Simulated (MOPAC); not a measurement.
**PM7 on Cd2TeSe: a test of settings**

Which settings matter? One reference run, then one change at a time; some changes are unwise on purpose.

Program: MOPAC 23.2.5. Level of theory: PM7, atoms fixed, no spin polarisation. These are calculated values, not measurements.

**1. The starting structure**

The structure is trigonal, space group R3m (No. 160). The conventional cell has a = 4.491 Å, b = 4.491 Å, c = 21.990 Å, α = 90.00°, β = 90.00°, γ = 120.00°. Cd (site symmetry 3m) has 1 Se at 2.65 Å and 3 Te at 2.80 Å as nearest neighbours. Cd (site symmetry 3m) is surrounded by 3 Se at 2.71 Å and 1 Te at 2.84 Å. Te (site symmetry 3m) is surrounded by 4 Cd at 2.80 to 2.84 Å. Se (site symmetry 3m) has 4 Cd at 2.65 to 2.71 Å as nearest neighbours.

Structure file:

```cif
data_structure
_symmetry_space_group_name_H-M 'R3m:H'
_symmetry_Int_Tables_number 160
_cell_length_a 4.4907
_cell_length_b 4.4907
_cell_length_c 21.9903
_cell_angle_alpha 90.000
_cell_angle_beta 90.000
_cell_angle_gamma 120.000
_cell_volume 384.05
loop_
_atom_site_label
_atom_site_type_symbol
_atom_site_symmetry_multiplicity
_atom_site_Wyckoff_symbol
_atom_site_fract_x
_atom_site_fract_y
_atom_site_fract_z
_atom_site_occupancy
Cd1 Cd 3 a 0.66667 0.33333 0.32807 1
Cd2 Cd 3 a 0.33333 0.66667 0.17180 1
Te1 Te 3 a 0.33333 0.66667 0.04272 1
Se1 Se 3 a 0.66667 0.33333 0.20741 1
```

The structure type (database structure) is imposed and need not be the compound's stable one.

**2. The reference run**

The gap of PM6 and PM7 is a difference of Hartree-Fock-like orbital energies, with no screening; it often comes out too large, and it hangs on the parameters.

File run.mop:

```
PM7 1SCF GRADIENTS AUX(PRECISION=6) THREADS=1
crystal as a cluster of 3x3x1 conventional cells

Cd 2.245338 1 1.296346 1 -14.544498 1
Cd 2.245338 1 1.296346 1 -3.777842 1
Te 2.245338 1 1.296346 1 -0.939499 1
Se 2.245338 1 1.296346 1 -11.891125 1
Cd 0.000000 1 5.185385 1 -14.544498 1
Cd 0.000000 1 5.185385 1 -3.777842 1
Te 0.000000 1 5.185385 1 -0.939499 1
Se 0.000000 1 5.185385 1 -11.891125 1
Cd 0.000000 1 2.592693 1 -7.214383 1
Cd 0.000000 1 2.592693 1 -18.438071 1
Te 0.000000 1 2.592693 1 -15.599728 1
Se 0.000000 1 2.592693 1 -4.561011 1
Cd 0.000000 1 -0.000000 1 -21.874612 1
Cd 0.000000 1 -0.000000 1 -11.107956 1
Te 0.000000 1 -0.000000 1 -8.269613 1
Se 0.000000 1 -0.000000 1 -19.221239 1
Cd -2.245338 1 9.074424 1 -14.544498 1
Cd -2.245338 1 9.074424 1 -3.777842 1
Te -2.245338 1 9.074424 1 -0.939499 1
Se -2.245338 1 9.074424 1 -11.891125 1
Cd -2.245338 1 6.481731 1 -7.214383 1
Cd -2.245338 1 6.481731 1 -18.438071 1
Te -2.245338 1 6.481731 1 -15.599728 1
Se -2.245338 1 6.481731 1 -4.561011 1
Cd -2.245338 1 3.889039 1 -21.874612 1
Cd -2.245338 1 3.889039 1 -11.107956 1
Te -2.245338 1 3.889039 1 -8.269613 1
Se -2.245338 1 3.889039 1 -19.221239 1
Cd -4.490675 1 10.370770 1 -7.214383 1
Cd -4.490675 1 10.370770 1 -18.438071 1
Te -4.490675 1 10.370770 1 -15.599728 1
Se -4.490675 1 10.370770 1 -4.561011 1
Cd -4.490675 1 7.778078 1 -21.874612 1
Cd -4.490675 1 7.778078 1 -11.107956 1
Te -4.490675 1 7.778078 1 -8.269613 1
Se -4.490675 1 7.778078 1 -19.221239 1
Cd 6.736013 1 1.296346 1 -14.544498 1
Cd 6.736013 1 1.296346 1 -3.777842 1
Te 6.736013 1 1.296346 1 -0.939499 1
Se 6.736013 1 1.296346 1 -11.891125 1
Cd 4.490675 1 5.185385 1 -14.544498 1
Cd 4.490675 1 5.185385 1 -3.777842 1
Te 4.490675 1 5.185385 1 -0.939499 1
Se 4.490675 1 5.185385 1 -11.891125 1
Cd 4.490675 1 2.592693 1 -7.214383 1
Cd 4.490675 1 2.592693 1 -18.438071 1
Te 4.490675 1 2.592693 1 -15.599728 1
Se 4.490675 1 2.592693 1 -4.561011 1
Cd 4.490675 1 -0.000000 1 -21.874612 1
Cd 4.490675 1 -0.000000 1 -11.107956 1
Te 4.490675 1 -0.000000 1 -8.269613 1
Se 4.490675 1 -0.000000 1 -19.221239 1
Cd 2.245338 1 9.074424 1 -14.544498 1
Cd 2.245338 1 9.074424 1 -3.777842 1
Te 2.245338 1 9.074424 1 -0.939499 1
Se 2.245338 1 9.074424 1 -11.891125 1
Cd 2.245338 1 6.481731 1 -7.214383 1
Cd 2.245338 1 6.481731 1 -18.438071 1
Te 2.245338 1 6.481731 1 -15.599728 1
Se 2.245338 1 6.481731 1 -4.561011 1
Cd 2.245338 1 3.889039 1 -21.874612 1
Cd 2.245338 1 3.889039 1 -11.107956 1
Te 2.245338 1 3.889039 1 -8.269613 1
Se 2.245338 1 3.889039 1 -19.221239 1
Cd 0.000000 1 10.370770 1 -7.214383 1
Cd 0.000000 1 10.370770 1 -18.438071 1
Te 0.000000 1 10.370770 1 -15.599728 1
Se 0.000000 1 10.370770 1 -4.561011 1
Cd 0.000000 1 7.778078 1 -21.874612 1
Cd 0.000000 1 7.778078 1 -11.107956 1
Te 0.000000 1 7.778078 1 -8.269613 1
Se 0.000000 1 7.778078 1 -19.221239 1
Cd 11.226688 1 1.296346 1 -14.544498 1
Cd 11.226688 1 1.296346 1 -3.777842 1
Te 11.226688 1 1.296346 1 -0.939499 1
Se 11.226688 1 1.296346 1 -11.891125 1
Cd 8.981350 1 5.185385 1 -14.544498 1
Cd 8.981350 1 5.185385 1 -3.777842 1
Te 8.981350 1 5.185385 1 -0.939499 1
Se 8.981350 1 5.185385 1 -11.891125 1
Cd 8.981350 1 2.592693 1 -7.214383 1
Cd 8.981350 1 2.592693 1 -18.438071 1
Te 8.981350 1 2.592693 1 -15.599728 1
Se 8.981350 1 2.592693 1 -4.561011 1
Cd 8.981350 1 -0.000000 1 -21.874612 1
Cd 8.981350 1 -0.000000 1 -11.107956 1
Te 8.981350 1 -0.000000 1 -8.269613 1
Se 8.981350 1 -0.000000 1 -19.221239 1
Cd 6.736013 1 9.074424 1 -14.544498 1
Cd 6.736013 1 9.074424 1 -3.777842 1
Te 6.736013 1 9.074424 1 -0.939499 1
Se 6.736013 1 9.074424 1 -11.891125 1
Cd 6.736013 1 6.481731 1 -7.214383 1
Cd 6.736013 1 6.481731 1 -18.438071 1
Te 6.736013 1 6.481731 1 -15.599728 1
Se 6.736013 1 6.481731 1 -4.561011 1
Cd 6.736013 1 3.889039 1 -21.874612 1
Cd 6.736013 1 3.889039 1 -11.107956 1
Te 6.736013 1 3.889039 1 -8.269613 1
Se 6.736013 1 3.889039 1 -19.221239 1
Cd 4.490675 1 10.370770 1 -7.214383 1
Cd 4.490675 1 10.370770 1 -18.438071 1
Te 4.490675 1 10.370770 1 -15.599728 1
Se 4.490675 1 10.370770 1 -4.561011 1
Cd 4.490675 1 7.778078 1 -21.874612 1
Cd 4.490675 1 7.778078 1 -11.107956 1
Te 4.490675 1 7.778078 1 -8.269613 1
Se 4.490675 1 7.778078 1 -19.221239 1
Tv -6.736013 1 11.667116 1 -0.000000 1
Tv 13.472025 1 0.000000 1 0.000000 1
Tv 0.000000 1 -0.000000 1 -21.990343 1
```

Started as:

```
$ mopac run.mop
```

Log (excerpt; [...] marks lines left out):

```text
[...]
           Empirical Formula: Cd54 Te27 Se27  =   108 atoms
[...]
     SCF FIELD WAS ACHIEVED
[...]
                                                       MOPAC v23.2.5 Linux
          FINAL HEAT OF FORMATION =      -1992.82874 KCAL/MOL =   -8337.99545 KJ/MOL
          H.o.F. per unit cell    =        -73.80847 KCAL, for 27 unit cells, unit cell = Cd2 Te1 Se1
          GRADIENT NORM           =        349.93351          =       33.67237 PER ATOM
          IONIZATION POTENTIAL    =          8.329074 EV
          HOMO LUMO ENERGIES (EV) =         -8.329 -3.858
          NO. OF FILLED LEVELS    =        216
          MOLECULAR WEIGHT        =      11647.2600         POINT GROUP:  C1
          VOLUME OF UNIT CELL     =       3456.435 CUBIC ANGSTROMS
          DENSITY                 =          5.596 GRAMS/CC
                              A   =         13.472 ANGSTROMS
                              B   =         13.472 ANGSTROMS
                              C   =         21.990 ANGSTROMS
[...]
                             CARTESIAN COORDINATES
   1   Cd        2.245338000     1.296346000   -14.544498000
   2   Cd        2.245338000     1.296346000    -3.777842000
   3   Te        2.245338000     1.296346000    -0.939499000
   4   Se        2.245338000     1.296346000   -11.891125000
   5   Cd        0.000000000     5.185385000   -14.544498000
   6   Cd        0.000000000     5.185385000    -3.777842000
   7   Te        0.000000000     5.185385000    -0.939499000
   8   Se        0.000000000     5.185385000   -11.891125000
   9   Cd        0.000000000     2.592693000    -7.214383000
  10   Cd        0.000000000     2.592693000   -18.438071000
  11   Te        0.000000000     2.592693000   -15.599728000
  12   Se        0.000000000     2.592693000    -4.561011000
  13   Cd        0.000000000    -0.000000000   -21.874612000
[...]
              NET ATOMIC CHARGES AND DIPOLE CONTRIBUTIONS
  ATOM NO.   TYPE          CHARGE      No. of ELECS.   s-Pop       p-Pop
    1         Cd           0.254547        1.7455     0.66977     1.07568
    2         Cd           0.329671        1.6703     0.68303     0.98730
    3         Te          -0.278901        6.2789     1.72857     4.55033
    4         Se          -0.305317        6.3053     1.86405     4.44126
    5         Cd           0.254547        1.7455     0.66977     1.07568
    6         Cd           0.329672        1.6703     0.68303     0.98730
    7         Te          -0.278902        6.2789     1.72857     4.55033
    8         Se          -0.305318        6.3053     1.86405     4.44126
    9         Cd           0.254547        1.7455     0.66977     1.07568
   10         Cd           0.329672        1.6703     0.68303     0.98730
   11         Te          -0.278901        6.2789     1.72857     4.55033
   12         Se          -0.305316        6.3053     1.86405     4.44126
[...]
 * JOB ENDED NORMALLY *
[...]
```

Wall time 7.2 s (1 thread of Arm Neoverse N1, shared host); peak memory 0.037 GiB.

Gap 4.47 eV. The 108 atoms of the cluster fold only a few k-points onto the zone centre, so gap and energy may not be converged in the cluster's size.

**3. Change: method = MNDO**

Changes to run.mop since step 2:

```diff
@@ -1,2 +1,2 @@
-PM7 1SCF GRADIENTS AUX(PRECISION=6) THREADS=1
+MNDO 1SCF GRADIENTS AUX(PRECISION=6) THREADS=1
 crystal as a cluster of 3x3x1 conventional cells
```

Started as:

```
$ mopac run.mop
```

Log:

```text
[... start of the log left out ...]
   101        Cd          4.4907     10.3708     -7.2144
   102        Cd          4.4907     10.3708    -18.4381
   103        Te          4.4907     10.3708    -15.5997
   104        Se          4.4907     10.3708     -4.5610
   105        Cd          4.4907      7.7781    -21.8746
   106        Cd          4.4907      7.7781    -11.1080
   107        Te          4.4907      7.7781     -8.2696
   108        Se          4.4907      7.7781    -19.2212

 Se: (MNDO): J. J. P. STEWART, J. MOL. MOD., 10, 155-164 (2004)
 DATA ARE NOT AVAILABLE FOR ELEMENT NO. 48
 Te: (MNDO): J. J. P. STEWART, J. MOL. MOD., 10, 155-164 (2004)

          SOME ELEMENTS HAVE BEEN SPECIFIED FOR WHICH
          NO PARAMETERS ARE AVAILABLE.  CALCULATION STOPPED.

          Parameters for some elements are missing

           Empirical Formula: Cd54 Te27 Se27  =   108 atoms

 ******************************************************************************
 *                                                                            *
 *     Error and normal termination messages reported in this calculation     *
 *                                                                            *
 * Parameters for some elements are missing                                   *
 * JOB ENDED NORMALLY                                                         *
 *                                                                            *
 ******************************************************************************

 TOTAL JOB TIME:             0.01 SECONDS

 == MOPAC DONE ==
```

It took 0.06 s on 1 thread of Arm Neoverse N1, shared host; peak memory 0.014 GiB.

The program refused the job: «Parameters for some elements are missing».

**4. Change: method = MNDOD**

Changes to run.mop since step 3:

```diff
@@ -1,2 +1,2 @@
-MNDO 1SCF GRADIENTS AUX(PRECISION=6) THREADS=1
+MNDOD 1SCF GRADIENTS AUX(PRECISION=6) THREADS=1
 crystal as a cluster of 3x3x1 conventional cells
```

Started as:

```
$ mopac run.mop
```

Log:

```text
[... start of the log left out ...]
   101        Cd          4.4907     10.3708     -7.2144
   102        Cd          4.4907     10.3708    -18.4381
   103        Te          4.4907     10.3708    -15.5997
   104        Se          4.4907     10.3708     -4.5610
   105        Cd          4.4907      7.7781    -21.8746
   106        Cd          4.4907      7.7781    -11.1080
   107        Te          4.4907      7.7781     -8.2696
   108        Se          4.4907      7.7781    -19.2212

 DATA ARE NOT AVAILABLE FOR ELEMENT NO. 34
 Cd: (MNDO/d): W.THIEL AND A.A.VOITYUK, J. PHYS. CHEM., 100, 616 (1996)
 DATA ARE NOT AVAILABLE FOR ELEMENT NO. 52

          SOME ELEMENTS HAVE BEEN SPECIFIED FOR WHICH
          NO PARAMETERS ARE AVAILABLE.  CALCULATION STOPPED.

          Parameters for some elements are missing

           Empirical Formula: Cd54 Te27 Se27  =   108 atoms

 ******************************************************************************
 *                                                                            *
 *     Error and normal termination messages reported in this calculation     *
 *                                                                            *
 * Parameters for some elements are missing                                   *
 * JOB ENDED NORMALLY                                                         *
 *                                                                            *
 ******************************************************************************

 TOTAL JOB TIME:             0.01 SECONDS

 == MOPAC DONE ==
```

Run time: 0.06 s. Hardware: 1 thread of Arm Neoverse N1, shared host; peak memory 0.014 GiB.

The program refused the job: «Parameters for some elements are missing».

**5. Change: CUTOFP = 10**

Changes to run.mop since step 4:

```diff
@@ -1,2 +1,2 @@
-MNDOD 1SCF GRADIENTS AUX(PRECISION=6) THREADS=1
+PM7 1SCF CUTOFP=10 GRADIENTS AUX(PRECISION=6) THREADS=1
 crystal as a cluster of 3x3x1 conventional cells
```

Started as:

```
$ mopac run.mop
```

Log (excerpt; [...] marks lines left out):

```text
[...]
           Empirical Formula: Cd54 Te27 Se27  =   108 atoms
[...]
     SCF FIELD WAS ACHIEVED
[...]
                                                       MOPAC v23.2.5 Linux
          FINAL HEAT OF FORMATION =      -1995.16000 KCAL/MOL =   -8347.74945 KJ/MOL
          H.o.F. per unit cell    =        -73.89481 KCAL, for 27 unit cells, unit cell = Cd2 Te1 Se1
          GRADIENT NORM           =        347.45976          =       33.43433 PER ATOM
          IONIZATION POTENTIAL    =          8.344612 EV
          HOMO LUMO ENERGIES (EV) =         -8.345 -3.827
          NO. OF FILLED LEVELS    =        216
          MOLECULAR WEIGHT        =      11647.2600         POINT GROUP:  C1
          VOLUME OF UNIT CELL     =       3456.435 CUBIC ANGSTROMS
          DENSITY                 =          5.596 GRAMS/CC
                              A   =         13.472 ANGSTROMS
                              B   =         13.472 ANGSTROMS
                              C   =         21.990 ANGSTROMS
[...]
              NET ATOMIC CHARGES AND DIPOLE CONTRIBUTIONS
  ATOM NO.   TYPE          CHARGE      No. of ELECS.   s-Pop       p-Pop
    1         Cd           0.254101        1.7459     0.67047     1.07543
    2         Cd           0.331534        1.6685     0.68218     0.98628
    3         Te          -0.283840        6.2838     1.72867     4.55517
    4         Se          -0.301794        6.3018     1.86392     4.43788
    5         Cd           0.254101        1.7459     0.67047     1.07543
    6         Cd           0.331534        1.6685     0.68218     0.98628
    7         Te          -0.283840        6.2838     1.72867     4.55517
    8         Se          -0.301794        6.3018     1.86392     4.43788
    9         Cd           0.254101        1.7459     0.67047     1.07543
   10         Cd           0.331534        1.6685     0.68218     0.98628
   11         Te          -0.283840        6.2838     1.72867     4.55517
   12         Se          -0.301794        6.3018     1.86392     4.43788
[...]
 * JOB ENDED NORMALLY *
[...]
```

It took 4.2 s on 1 thread of Arm Neoverse N1, shared host; peak memory 0.034 GiB.

Against the reference run the gap moves by +0.05 eV and the energy by -0.9 meV/atom.

**6. Change: method = PM6-ORG**

Changes to run.mop since step 5:

```diff
@@ -1,2 +1,2 @@
-PM7 1SCF CUTOFP=10 GRADIENTS AUX(PRECISION=6) THREADS=1
+PM6-ORG 1SCF GRADIENTS AUX(PRECISION=6) THREADS=1
 crystal as a cluster of 3x3x1 conventional cells
```

Started as:

```
$ mopac run.mop
```

Log:

```text
[... start of the log left out ...]
    97        Cd          6.7360      3.8890    -21.8746
    98        Cd          6.7360      3.8890    -11.1080
    99        Te          6.7360      3.8890     -8.2696
   100        Se          6.7360      3.8890    -19.2212
   101        Cd          4.4907     10.3708     -7.2144
   102        Cd          4.4907     10.3708    -18.4381
   103        Te          4.4907     10.3708    -15.5997
   104        Se          4.4907     10.3708     -4.5610
   105        Cd          4.4907      7.7781    -21.8746
   106        Cd          4.4907      7.7781    -11.1080
   107        Te          4.4907      7.7781     -8.2696
   108        Se          4.4907      7.7781    -19.2212

          DATA ARE NOT AVAILABLE FOR ELEMENT NO. 48
          DATA ARE NOT AVAILABLE FOR ELEMENT NO. 52

          Parameters for some elements are missing

           Empirical Formula: Cd54 Te27 Se27  =   108 atoms

 ******************************************************************************
 *                                                                            *
 *     Error and normal termination messages reported in this calculation     *
 *                                                                            *
 * Parameters for some elements are missing                                   *
 * JOB ENDED NORMALLY                                                         *
 *                                                                            *
 ******************************************************************************

 TOTAL JOB TIME:             0.01 SECONDS

 == MOPAC DONE ==
```

Wall time 0.06 s (1 thread of Arm Neoverse N1, shared host); peak memory 0.014 GiB.

The program refused the job: «Parameters for some elements are missing».

**7. Change: method = PM8**

Changes to run.mop since step 6:

```diff
@@ -1,2 +1,2 @@
-PM6-ORG 1SCF GRADIENTS AUX(PRECISION=6) THREADS=1
+PM8 1SCF GRADIENTS AUX(PRECISION=6) THREADS=1
 crystal as a cluster of 3x3x1 conventional cells
```

Started as:

```
$ mopac run.mop
```

Log:

```text
[... start of the log left out ...]
   101        Cd          4.4907     10.3708     -7.2144
   102        Cd          4.4907     10.3708    -18.4381
   103        Te          4.4907     10.3708    -15.5997
   104        Se          4.4907     10.3708     -4.5610
   105        Cd          4.4907      7.7781    -21.8746
   106        Cd          4.4907      7.7781    -11.1080
   107        Te          4.4907      7.7781     -8.2696
   108        Se          4.4907      7.7781    -19.2212

 DATA ARE NOT AVAILABLE FOR ELEMENT NO. 34
 DATA ARE NOT AVAILABLE FOR ELEMENT NO. 48
 DATA ARE NOT AVAILABLE FOR ELEMENT NO. 52

          SOME ELEMENTS HAVE BEEN SPECIFIED FOR WHICH
          NO PARAMETERS ARE AVAILABLE.  CALCULATION STOPPED.

          Parameters for some elements are missing

           Empirical Formula: Cd54 Te27 Se27  =   108 atoms

 ******************************************************************************
 *                                                                            *
 *     Error and normal termination messages reported in this calculation     *
 *                                                                            *
 * Parameters for some elements are missing                                   *
 * JOB ENDED NORMALLY                                                         *
 *                                                                            *
 ******************************************************************************

 TOTAL JOB TIME:             0.01 SECONDS

 == MOPAC DONE ==
```

It took 0.06 s on 1 thread of Arm Neoverse N1, shared host; peak memory 0.014 GiB.

The program refused the job: «Parameters for some elements are missing».

**8. Change: cluster = 1x1x1**

File run.mop:

```
PM7 1SCF GRADIENTS AUX(PRECISION=6) THREADS=1
crystal as a cluster of 1x1x1 conventional cells

Cd 2.245338 1 1.296346 1 -14.544498 1
Cd 2.245338 1 1.296346 1 -3.777842 1
Te 2.245338 1 1.296346 1 -0.939499 1
Se 2.245338 1 1.296346 1 -11.891125 1
Cd -0.000000 1 2.592693 1 -7.214383 1
Cd -0.000000 1 2.592693 1 -18.438071 1
Te -0.000000 1 2.592693 1 -15.599728 1
Se -0.000000 1 2.592693 1 -4.561011 1
Cd 0.000000 1 -0.000000 1 -21.874612 1
Cd 0.000000 1 -0.000000 1 -11.107956 1
Te -2.245338 1 3.889039 1 -8.269613 1
Se 0.000000 1 -0.000000 1 -19.221239 1
Tv -2.245338 1 3.889039 1 -0.000000 1
Tv 4.490675 1 0.000000 1 0.000000 1
Tv 0.000000 1 -0.000000 1 -21.990343 1
```

Started as:

```
$ mopac run.mop
```

Log:

```text
[... start of the log left out ...]
    10        Cd          0.0000     -0.0000    -11.1080
    11        Te         -2.2453      3.8890     -8.2696
    12        Se          0.0000     -0.0000    -19.2212

 General Reference for PM7:
 "Optimization of Parameters for Semiempirical Methods VI: More Modifications to the
 NDDO Approximations and Re-optimization of Parameters", J. J. P. Stewart, J. Mol. Mod., 1:32, 19 (2013)

           Empirical Formula: Cd6 Te3 Se3  =    12 atoms

          Translation vector length 1:    4.491 Angstroms
          Translation vector length 2:    4.491 Angstroms
          Translation vector length 3:   21.990 Angstroms

          Distance between faces 2 and 3 is unreasonably small: 3.889 Angstroms, min: 4.000
          Distance between faces 1 and 3 is unreasonably small: 3.889 Angstroms, min: 4.000

          One or more translation vectors are unreasonably small
          To over-ride this safety check, add keyword 'GEO-OK'

 ******************************************************************************
 *                                                                            *
 *     Error and normal termination messages reported in this calculation     *
 *                                                                            *
 * One or more translation vectors are unreasonably small                     *
 * JOB ENDED NORMALLY                                                         *
 *                                                                            *
 ******************************************************************************

 TOTAL JOB TIME:             0.01 SECONDS

 == MOPAC DONE ==
```

It took 0.06 s on 1 thread of Arm Neoverse N1, shared host; peak memory 0.014 GiB.

The program refused the job.

**9. What moved**

| change | ends | gap (eV) | energy (meV/atom) | pressure (GPa) | time |
| --- | --- | --- | --- | --- | --- |
| none | converged | 4.47 | 0 | – | 7.2 s |
| method = MNDO | refused | – | – | – | 0.06 s |
| method = MNDOD | refused | – | – | – | 0.06 s |
| CUTOFP = 10 | converged | +0.05 | -0.9 | – | 4.2 s |
| method = PM6-ORG | refused | – | – | – | 0.06 s |
| method = PM8 | refused | – | – | – | 0.06 s |
| cluster = 1x1x1 | refused | – | – | – | 0.06 s |

The first row holds values, the others changes from it. Keys are the program's: temperature in eV (tblite) or K (CP2K), cutoffs in Ry, CUTOFP in Å. CUTOFP = 10 moves the energy by -0.9 meV/atom. 5 of the 6 changes gave no result. The changed runs test settings; they are no properties of the crystal.
